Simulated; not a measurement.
HgS, DFT, PBEsol, all-electron LAPW, scalar-relativistic, run on 1 thread of Intel(R) Xeon(R) Platinum 8488C (Sapphire Rapids) on a shared host.

The cell is COD entry 1011368, as deposited and not checked against the literature; nothing was relaxed. The listed cell was then made from it by scaling, straining or moving an atom.

Command: `dft run input.yaml --threads 1 --pin off --max-ram 3072MiB --backend cpu --events-out ev --progress --plain --runs-dir out`

```yaml
crystal:
  lattice:
    - [0.0, 2.929, 2.87042]
    - [2.929, 0.0, 2.87042]
    - [2.929, 2.929, 0.0]
  atoms:
    - { symbol: Hg, position: [0.0, 0.0, 0.0] }
    - { symbol: S, position: [0.75, 0.75, 0.75] }
kpoints:
  mp_grid: { grid: [8, 8, 8] }
  band_path:
    path:
      - [0.0, 0.0, 0.0]
      - [0.0, 0.5, 0.5]
      - [0.25, 0.75, 0.5]
      - [0.0, 0.5, 0.0]
      - [0.0, 0.0, 0.0]
      - [0.5, 0.5, 0.0]
      - [0.3801541025, 0.6198458975, 0.0]
      - [-0.3801541025, 0.3801541025, 0.0]
      - [0.0, 0.0, 0.0]
    npoints: 5
scf:
  occupations: { method: fermi_dirac, width: 0.02 }
hamiltonian:
  xc: pbesol
  pseudopotentials: { kind: all_electron, lapw: { basis_error: 0.001 } }
output:
  forces: true
  stress: true
  eigenvalues: true
```

Task: How large is the problem that the program sets up?

Result: 59 irreducible k-points, 459 plane waves at Γ, 35 bands.

Task: Estimate the wall time and the peak memory.

Result: 27 s of wall time for 7 SCF iterations, with a peak of 0.41 GiB. Times on shared machines scatter by tens of per cent.
